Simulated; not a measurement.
## Energy ranking of YSi2Ir2 structures

Method: DFT PBEsol, scalar-relativistic, plane waves, PAW. Settings: cutoff 420 eV, Γ-centred meshes no coarser than 0.19 Å⁻¹ for metals and 0.3 Å⁻¹ for insulators (2π included), Gaussian smearing.

All energies are static (0 K, no zero-point motion). Larger cells and other orderings weren't all tried, so the list isn't exhaustive. For metals, differences of a few meV/atom aren't resolved. Spin–orbit coupling is left out. No run is spin-polarised.

| # | started from | space group | atoms | V (Å³/atom) | ΔE (meV/atom) | gap on mesh (eV) |
| --- | --- | --- | --- | --- | --- | --- |
| 1 | database cell | I4/mmm (No. 139) | 5 | 16.2 | 0 | 0.00 |
| 2 | database cell | P4/nmm (No. 129) | 10 | 16.4 | 31 | 0.00 |
| 3 | sites of a reported Nb2CS2 cell, changed | P-3m1 (No. 164) | 5 | 17.9 | 299 | 0.00 |

The lowest structure: Space group I4/mmm (No. 139), tetragonal, a = 4.037 Å, c = 9.909 Å. Y is coordinated by 8 Si at 3.10 Å and 8 Ir at 3.20 Å (next Si at 3.75 Å); around Si lie 4 Ir at 2.39 Å and 1 Si at 2.40 Å; around Ir lie 4 Si at 2.39 Å (next Ir at 2.85 Å). Its energy against the elements is -1.13 eV/atom. Energies over the elements count from the lowest elemental structures computed at the same level, with no empirical corrections.

Space group I4/mmm (No. 139). a = 4.037 Å, b = 4.037 Å, c = 9.909 Å, α = 90.00°, β = 90.00°, γ = 90.00°
| atom | site | symmetry | x | y | z |
| --- | --- | --- | --- | --- | --- |
| Y | 2a | 4/mmm | 0.0000 | 0.0000 | 0.0000 |
| Si | 4e | 4mm | 0.0000 | 0.0000 | 0.3787 |
| Ir | 4d | -4m2 | 0.0000 | 0.5000 | 0.2500 |

The second: Space group P4/nmm (No. 129), tetragonal, a = 4.091 Å, c = 9.771 Å. Around Y lie 8 Ir at 3.11–3.22 Å and 8 Si at 3.13–3.16 Å (next Ir at 3.66 Å); Si on Wyckoff site b (2 atoms of the primitive cell) is coordinated by 4 Ir at 2.40 Å, 4 Si at 2.89 Å and 4 Y at 3.16 Å; Si on Wyckoff site c (2 atoms of the primitive cell) has 5 Ir at 2.35–2.41 Å; around Ir on Wyckoff site a (2 atoms of the primitive cell) lie 4 Si at 2.41 Å (next Ir at 2.89 Å).

Cost: 11 of the runs behind this took 0.85 s to 2.8 min of wall time each (median 48 s), on 1 to 4 threads of various Arm Neoverse and Intel Xeon processors (where recorded). Launch command of the longest: `dft run input.yaml --threads 2 --pin off --max-ram 5120MiB --backend cpu --events-out ev --progress --plain --runs-dir out`. Some hosts were shared with other jobs. The program was a development build.
